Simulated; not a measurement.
# Equilibrium volume of Mo by functional

```
CELL_PARAMETERS angstrom
-1.57100 1.57100 1.57100
1.57100 -1.57100 1.57100
1.57100 1.57100 -1.57100
ATOMIC_POSITIONS crystal
Mo 0.00000 0.00000 0.00000
```

Conventional cell: a = 3.142 Å, b = 3.142 Å, c = 3.142 Å, α = 90.00°, β = 90.00°, γ = 90.00°. Mo (atom 1) has 8 Mo at 2.72 Å as nearest neighbours.

The cell is COD entry 9011605, as deposited and not checked against the literature; nothing was relaxed. It is an old determination, and later ones may differ.

All-electron LAPW, scalar-relativistic.

Sampling and basis: a Γ-centred 16×16×16 k mesh, Fermi–Dirac smearing of 0.05 eV, basis error target 1 meV/atom, no spin polarisation.

With PBE, a Birch–Murnaghan fit over five volumes gives V0 = 15.78 Å³/atom, B0 = 259.6 GPa and B0′ = 4.20. At the listed cell (15.51 Å³/atom) the functionals give these pressures:

```tsv
functional	P (GPa)
PBE	4.64
LDA	-8.15
PBEsol	-3.39
r²SCAN	2.03
```

Problem. Taking the stiffness at this cell, B = B0 + B0′P = 279.1 GPa, to hold for all functionals, estimate each one's zero-pressure volume for this shape.

Solution. Murnaghan's form from the cell, V0 = V (1 − B0′P/B)^(−1/B0′), gives LDA 15.09, PBEsol 15.33, r²SCAN 15.62 Å³/atom, against 15.78 for PBE; in length, LDA -1.5 %, PBEsol -1.0 %, r²SCAN -0.3 % from PBE. Each functional's own stiffness differs, by 20 to 30 % at times, and the shifts of volume are uncertain by as much.

Run times: 8 timed runs behind this took 6.3 to 15 s of wall time each (median 7.4 s), on one thread of Arm Neoverse V1 or Intel Xeon 6975P-C (Granite Rapids). Launch command: `dft run input.yaml --threads 1 --pin off --max-ram 2048MiB --backend cpu --events-out ev --progress --plain --runs-dir out`. The hosts were shared, and the program was a development build.
